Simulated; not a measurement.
YIn (Pm-3m), a vibration from a frozen displacement

All numbers below come from DFT PBEsol, scalar-relativistic, plane waves, PAW. Cutoff 420 eV, Γ-centred 12×12×12 k-points, Gaussian smearing of 0.15 eV. No spin polarisation. Energies are free energies at this smearing, counted from the undisturbed cell; pressure is positive in compression.

Zero of the scan (as given, not relaxed at this level; it stands at -4.4 GPa, and it needn't be the usual structure):

```yaml
crystal:
  lattice:
    - [3.81000, 0.00000, 0.00000]
    - [0.00000, 3.81000, 0.00000]
    - [0.00000, 0.00000, 3.81000]
  atoms:
    - { symbol: Y, position: [0.50000, 0.50000, 0.50000] }
    - { symbol: In, position: [0.00000, 0.00000, 0.00000] }
```

Every In atom is moved by x along the Cartesian unit vector (-0.577, -0.577, -0.577); the cell and all other atoms stay fixed. The cell's volume is 55.31 Å³; the moved atoms weigh 114.818 u together and the others 88.906 u. Some rows repeat others by symmetry and weren't run.

```
  x (Å)  ΔE (meV/cell) total force on the moved atoms along the move (eV/Å) pressure (GPa)
-0.3000         113.62                                                0.8165         -3.2271
-0.2625          85.41                                                0.6899         -3.5059
-0.2250          61.75                                                0.5733         -3.7441
-0.1875          42.30                                                0.4652         -3.9432
-0.1500          26.77                                                0.3641         -4.1042
-0.1125          14.93                                                0.2683         -4.2284
-0.0750           6.59                                                0.1767         -4.3166
-0.0375           1.64                                                0.0876         -4.3692
 0.0000           0.00                                                0.0000         -4.3867
 0.0375           1.64                                               -0.0876         -4.3692
 0.0750           6.59                                               -0.1767         -4.3166
 0.1125          14.93                                               -0.2683         -4.2284
 0.1500          26.77                                               -0.3641         -4.1042
 0.1875          42.30                                               -0.4652         -3.9432
 0.2250          61.75                                               -0.5733         -3.7441
 0.2625          85.41                                               -0.6899         -3.5059
 0.3000         113.62                                               -0.8165         -3.2271
```

What frequency belongs to this motion?

The force constant is k = −dF/dx = 2.337 eV/Å², from the parabola through x = -0.0375, 0 and 0.0375. In every cell the moved atoms swing against the rest, so the mass is μ = m₁m₂/(m₁ + m₂) = 50.107 u, and ν̃ = 521.5 cm⁻¹ × √(|k|/μ) = 113 cm⁻¹, at this cell's pressure of -4.4 GPa. To first order in x, and within 1 %, the force on every atom lies along the move and, within each of the two groups, in proportion to the atom's mass, so this is itself a mode at the zone centre of this cell.

How far does the harmonic law reach?

At x = -0.300 Å, kx²/2 = 105.17 meV against the computed 113.62 meV (+8.0 %): the well stiffens in this direction at large amplitude.

The pressure changes with x². What does that say about the frequency under compression?

With E = k(V)x²/2, k ∝ V^(−2γ) and x scaling with the cell as V^(1/3), P − P0 = −∂E/∂V = (2γ − 2/3) ΔE/V. At x = 0.0750 Å, V(P − P0) = 55.31 × 0.07012 / 160.2 eV = 24.21 meV and ΔE = 6.59 meV, so γ = 1/3 + V(P − P0)/(2ΔE) = 2.17. This is the Grüneisen parameter of the motion under uniform scaling of the cell: shrinking the cell evenly by 1 % in volume raises the frequency by about 2.17 %.

In a metal these slopes depend on the k mesh and the smearing.

Timing: 7 of the runs behind this (PBEsol single point; inputs of 2 atoms) needed 4 to 15 s of wall time each (median 15 s), on one thread of Arm Neoverse V1. Launch command: `dft run input.yaml --threads 1 --pin off --max-ram 2560MiB --backend cpu --events-out ev --progress --plain --runs-dir out`. The hosts were shared, so the times are rough. The program was a development build.
